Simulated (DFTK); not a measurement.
# SnS (Cmcm) in DFTK: reference runs

How does SnS come out in PBEsol? The cell is run as given.

Program: DFTK 0.8.2. These are calculated values, not measurements. Logs are shortened: lines on timing, memory, paths and dates and some standing lists are left out, and cuts for length are marked.

**1. The structure**

The structure is orthorhombic, space group Cmcm (No. 63). Conventional cell: a = 4.148 Å, b = 11.480 Å, c = 4.177 Å, α = 90.00°, β = 90.00°, γ = 90.00°. Around Sn (site symmetry m2m) lie 5 S at 2.63 to 2.96 Å. Around S (site symmetry m2m) lie 5 Sn at 2.63 to 2.96 Å.

Measurements of this composition are mostly on another form, of space group No. 62.

**2. Single point, PBEsol**

run.jl

```julia
using DFTK
using PseudoPotentialData
using Unitful, UnitfulAtomic
using LinearAlgebra, Printf
include("save.jl")
disable_threading()

# lattice vectors are the columns
lattice = austrip(1u"Å") * [         2.074          2.074            0.0;
                    -5.74           5.74            0.0;
                      0.0            0.0          4.177]
symbols   = [:Sn, :Sn, :S, :S]
positions = [[0.12, 0.88, 0.75],
             [0.88, 0.12, 0.25],
             [0.349, 0.651, 0.75],
             [0.651, 0.349, 0.25]]
pseudopotentials = PseudoFamily("dojo.nc.sr.pbesol.v0_4_1.standard.upf")
elements = Dict(s => ElementPsp(s, pseudopotentials) for s in unique(symbols))
atoms    = [elements[s] for s in symbols]

build_model(lattice, positions; symmetries=true) =
    model_DFT(lattice, atoms, positions;
              functionals=PBEsol(),
              temperature=austrip(0.05u"eV"),
              smearing=Smearing.FermiDirac(),
              symmetries)
Ecut  = 36.0  # hartree
kgrid = [7, 7, 7]
tol   = 1e-6
to_GPa = ustrip(uconvert(u"GPa", 1u"hartree/bohr^3"))

model = build_model(lattice, positions)
basis = PlaneWaveBasis(model; Ecut, kgrid)
display(basis)
scfres = self_consistent_field(basis;
                               tol,
                               nbandsalg=AdaptiveBands(model; n_bands_converge=25))
display(scfres.energies)
@printf "Fermi level: %.6f eV\n" ustrip(auconvert(u"eV", something(scfres.εF, NaN)))
forces = compute_forces_cart(scfres)
println("Forces (eV/Å)")
for (s, f) in zip(symbols, forces)
    @printf "%-3s %12.6f %12.6f %12.6f\n" s ustrip.(auconvert.(u"eV/Å", f))...
end
stress = compute_stresses_cart(scfres)
println("Stress (GPa)")
display(round.(stress * to_GPa; digits=4))
println("Levels at the first k-point (eV): ", round.(ustrip.(auconvert.(u"eV", scfres.eigenvalues[1][1:scfres.n_bands_converge])); digits=4))
save_scf!(scfres; forces, stress)
```

Potentials or basis: dojo.nc.sr.pbesol.v0_4_1.standard.upf (PBEsol).

On the command line:

```sh
> julia --threads=1 run.jl  # save.jl only writes the numbers to a file and isn't shown; printed stress counts tension as positive; times include loading and compiling
```

The program printed:

```text
PlaneWaveBasis discretization:

    Ecut                 : 36.0 Ha
    fft_size             : (72, 72, 48), 248832 total points
    kgrid                : MonkhorstPack([7, 7, 7])
    num.   red. kpoints  : 343
    num. irred. kpoints  : 64

    Discretized Model(gga_x_pbe_sol+gga_c_pbe_sol, 3D):
        lattice (in Bohr)    : [3.91929   , 3.91929   , 0         ]
                               [-10.847   , 10.847    , 0         ]
                               [0         , 0         , 7.89339   ]
        unit cell volume     : 671.14 Bohr³

        atoms                : Sn₂S₂
        pseudopot. family    : PseudoFamily("dojo.nc.sr.pbesol.v0_4_1.standard.upf")

        num. electrons       : 40
        spin polarization    : none
        temperature          : 0.0018375 Ha
        smearing             : DFTK.Smearing.FermiDirac()

        terms                : Kinetic()
                               AtomicLocal()
                               AtomicNonlocal()
                               Ewald(nothing)
                               PspCorrection()
                               Hartree()
                               Xc(gga_x_pbe_sol, gga_c_pbe_sol)
                               Entropy()
n     Energy            log10(ΔE)   log10(Δρ)   Diag   Δtime
---   ---------------   ---------   ---------   ----   ------
  1   -179.3051689635                   -0.87    5.0    44.1s
  2   -179.3538633066       -1.31       -1.38    1.4    19.5s
  3   -179.3592425229       -2.27       -1.79    3.1    28.3s
  4   -179.3593047109       -4.21       -2.30    1.0    19.3s
  5   -179.3593245671       -4.70       -2.73    2.3    22.8s
  6   -179.3593262751       -5.77       -3.12    2.2    24.7s
  7   -179.3593271112       -6.08       -3.55    1.7    22.3s
  8   -179.3593272430       -6.88       -4.09    2.1    27.0s
  9   -179.3593272464       -8.48       -4.70    1.9    21.1s
 10   -179.3593272467       -9.45       -5.42    2.7    23.7s
 11   -179.3593272468      -10.33       -5.70    2.7    28.2s
 12   -179.3593272468      -11.54       -5.72    1.8    21.7s
 13   -179.3593272468      -11.45       -6.41    1.1    20.8s
Energy breakdown (in Ha):
    Kinetic             101.4716647
    AtomicLocal         -122.3271715
    AtomicNonlocal      -41.4370362
    Ewald               -112.4368143
    PspCorrection       4.9068038
    Hartree             40.3077376
    Xc                  -49.8445110
    Entropy             -0.0000003

    total               -179.359327246790
Fermi level: 4.905670 eV
Forces (eV/Å)
Sn      0.000000    -0.460641     0.000000
Sn     -0.000000     0.460641     0.000000
S      -0.000000     0.059764     0.000000
S       0.000000    -0.059764    -0.000000
Stress (GPa)
3×3 StaticArraysCore.SMatrix{3, 3, Float64, 9} with indices SOneTo(3)×SOneTo(3):
 4.7143  0.0     0.0
 0.0     3.0641  0.0
 0.0     0.0     4.7587
Levels at the first k-point (eV): [-16.6713, -16.6698, -16.6591, -16.6451, -16.6404, -16.6396, -16.6169, -16.6161, -16.6088, -16.5726, -8.8551, -7.1429, -1.3397, -1.0664, 0.0751, 1.0848, 1.5233, 2.3694, 2.8575, 4.0148, 8.289, 8.4091, 8.5631, 8.8985, 9.6356]
```

It took 9 min on 1 thread of Intel Xeon 6975P-C (Granite Rapids), shared host; peak memory 4.2 GiB.

What came out:

```yaml
Free_energy: -4880.6159 eV
Pressure: -4.2 GPa
Largest_force: 0.461 eV/Å
Band_gap_on_the_k_mesh: 0.78 eV, indirect (least direct gap 0.90 eV)
```

Forces in eV/Å, atoms in the order of the input:
```
Sn   0.000 -0.461  0.000
Sn   0.000  0.461  0.000
S    0.000  0.060  0.000
S    0.000 -0.060  0.000
```

Stress tensor (GPa, compression positive):
```
-4.71  0.00  0.00
 0.00 -3.06  0.00
 0.00  0.00 -4.76
```

Levels at points of the mesh, in eV from the valence-band top:
```
           k point  band 17  band 18  band 19  band 20  band 21  band 22  band 23  band 24
(0.00, 0.00, 0.00)    -3.01    -2.16    -1.67    -0.52     3.76     3.88     4.03     4.37
```

Caveat: spin-orbit coupling is left out, which moves the levels of the heavy elements; an odd mesh through Γ misses points on the zone boundary, where band edges often lie; the cell was measured hot, at 905 K.
